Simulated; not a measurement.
**Stress against strain in AgCl**

```
CELL_PARAMETERS angstrom
3.43397 0.00000 0.00000
0.00000 3.43397 0.00000
0.00000 0.00000 3.43397
ATOMIC_POSITIONS crystal
Ag 0.00000 0.00000 0.00000
Cl 0.50000 0.50000 0.50000
```

Atoms are numbered in the order listed.

Structure from Materials Project entry mp-726265 (possibly hypothetical), not relaxed further.

These are results of an electronic-structure code, DFT, PBE, all-electron LAPW, scalar-relativistic, not measurements.

The runs use a Γ-centred 9×9×9 k mesh, Fermi–Dirac smearing of 0.01 eV, basis error target 1 meV/atom, no spin polarisation.

The strain is applied along the Cartesian axes of the cell as listed (the other components stay zero). Fractional coordinates are held (clamped ions).

σ is the change of stress from the unstrained cell, whose pressure is -0.12 GPa (positive in compression); in σ tension is positive, so slopes are stress–strain coefficients at that pressure.

Only quantities that a quadratic follows smoothly over the whole series are listed; rougher ones are left out.

| εxx = εyy | σzz (GPa) | σxx (GPa) |
| --- | --- | --- |
| -0.0300 | -2.31 | -3.87 |
| -0.0200 | -1.43 | -2.44 |
| -0.0100 | -0.66 | -1.15 |
| 0.0000 | 0.00 | 0.00 |
| 0.0200 | 1.05 | 1.96 |
| 0.0300 | 1.45 | 2.79 |

Fit the series and read off the stiffness at zero strain.

Least-squares fits y = p0 + p1 x + p2 x² to the rows give σzz (GPa): p1 = 62.4, p2 = -480; σxx (GPa): p1 = 111, p2 = -610. So 2 C12 = 62 GPa and C11 + C12 = 111 GPa.

One run, at εxx = εyy = 0.0100, is withheld. Predict its row.

The fits give 0.58, 1.05; the run gave 0.57, 1.03.

Run times: 7 timed runs behind this (inputs of 2 atoms) took 7.1 to 10 s of wall time each (median 8.2 s), on one thread of various AMD EPYC and Intel Xeon processors. Launch command: `dft run input.yaml --threads 1 --pin off --max-ram 3072MiB --backend cpu --events-out ev --progress --plain --runs-dir out`. The hosts were shared, and the program was a development build.
